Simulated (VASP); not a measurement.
Write the native input for VASP 6.6.1 that does the following.

| Quantity | Value |
| --- | --- |
| Task | single point |
| Functional | r2SCAN |
| Potentials or basis | VASP PAW PBE potentials, release 64 (Co, S) |
| Cutoff | 900 eV |
| k mesh | 8 × 8 × 6 |
| Occupations | gaussian, width 0.02 eV |
| Spin | collinear spin, ferromagnetic start |
| Starting moments | [2.0, 2.0, 0.0, 0.0] μB |
| Further INCAR settings | ADDGRID = False; ALGO = Normal; EDIFF = 1e-08; NBANDS = 27 |

The structure of CoS lies in POSCAR:

```
CoS
1.0
    3.6233752500      0.0000000000      0.0000000000
    0.0000000000      3.6233752500      0.0000000000
    0.0000000000      0.0000000000      5.0128859400
Co S
2 2
Direct
    0.5000000000      0.5000000000      0.0000000000
    0.0000000000      0.0000000000      0.0000000000
    0.0000000000      0.5000000000      0.2349051000
    0.5000000000      0.0000000000      0.7650949000
```

Measurements of this composition are mostly on another form, of space group No. 194.

One way to write it, as run:

INCAR

```
PREC = Accurate
ENCUT = 900
EDIFF = 1E-8
ISMEAR = 0
SIGMA = 0.02
LREAL = F
LASPH = T
NELM = 100
ALGO = Normal
ISIF = 2
LWAVE = F
LCHARG = F
ISPIN = 2
MAGMOM = 2 2 0 0
LORBIT = 11
LMAXMIX = 4
METAGGA = R2SCAN
LMIXTAU = T
NBANDS = 27
ADDGRID = F
```

KPOINTS

```
regular mesh
0
Gamma
  8 8 6
```

Potentials or basis: VASP PAW PBE potentials, release 64 (Co, S).

Launch:

```console
$ cat potpaw_PBE.64/Co/POTCAR potpaw_PBE.64/S/POTCAR > POTCAR
$ mpirun -np 1 vasp_std > vasp.out
```

It gave:

```json
{
  "Pressure": "-0.2 GPa",
  "Largest force": "0.031 eV/Å",
  "Band gap on the k mesh": "none (metal or under the smearing width)",
  "Net moment": "0.93 μB per cell",
  "Site moments": "Co +0.47; S +0.02 μB",
  "Valence electrons inside the program's atomic spheres": "Co 8.59; S 3.68"
}
```

Caveat: the PAW data sets were made with another functional, which shifts forces and pressure a little.

It took 24 min on 1 thread of AMD EPYC 9R45 96-Core Processor (Zen 5), on a shared host, peak memory 0.53 GiB.
